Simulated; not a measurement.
**Stress against strain in ScPd3**

```xyz
4
Lattice="3.9690 0.0000 0.0000 0.0000 3.9690 0.0000 0.0000 0.0000 3.9690" Properties=species:S:1:pos:R:3 pbc="T T T"
Sc    0.0000    0.0000    0.0000
Pd    0.0000    1.9845    1.9845
Pd    1.9845    0.0000    1.9845
Pd    1.9845    1.9845    0.0000
```

Atoms are numbered in the order listed.

The geometry is COD entry 1523568, unchecked; take it as a test cell.

Spin polarisation is left out, and whether a magnetic state lies lower isn't shown here.

These are results of DFT, PBEsol, all-electron LAPW, scalar-relativistic, not measurements.

The runs use a Γ-centred 8×8×8 k mesh, Fermi–Dirac smearing of 0.05 eV, basis error target 1 meV/atom, no spin polarisation.

The strain is applied along the Cartesian axes of the cell as listed (the other components stay zero). Fractional coordinates are held (clamped ions).

σ is the change of stress from the unstrained cell, whose pressure is -3.29 GPa (positive in compression); in σ tension is positive, so slopes are stress–strain coefficients at that pressure. In a metal the k mesh adds noise.

Only quantities that a quadratic follows smoothly over the whole series are listed; rougher ones are left out.

```tsv
εxx = εyy	σzz (GPa)	σxx (GPa)
-0.0200	-5.47	-7.52
-0.0100	-2.59	-3.55
0.0000	0.00	0.00
0.0200	4.41	5.95
```

Question: Fit the series and read off the stiffness at zero strain.

Answer: Least-squares fits y = p0 + p1 x + p2 x² to the rows give σzz (GPa): p1 = 247, p2 = -1300; σxx (GPa): p1 = 337, p2 = -2000. So 2 C12 = 247 GPa and C11 + C12 = 337 GPa.

Question: One run, at εxx = εyy = 0.0100, is withheld. Predict its row.

Answer: The fits give 2.34, 3.17; the run gave 2.32, 3.16.

Time and hardware: 5 timed runs behind this (inputs of 4 atoms) needed 44 s to 2.5 min of wall time each (median 2.5 min), on one thread of Arm Neoverse V1 or Intel Xeon 6975P-C (Granite Rapids). Launch command: `dft run input.yaml --threads 1 --pin off --max-ram 4096MiB --backend cpu --events-out ev --progress --plain --runs-dir out`. The hosts were shared with other jobs. The program was a development build.
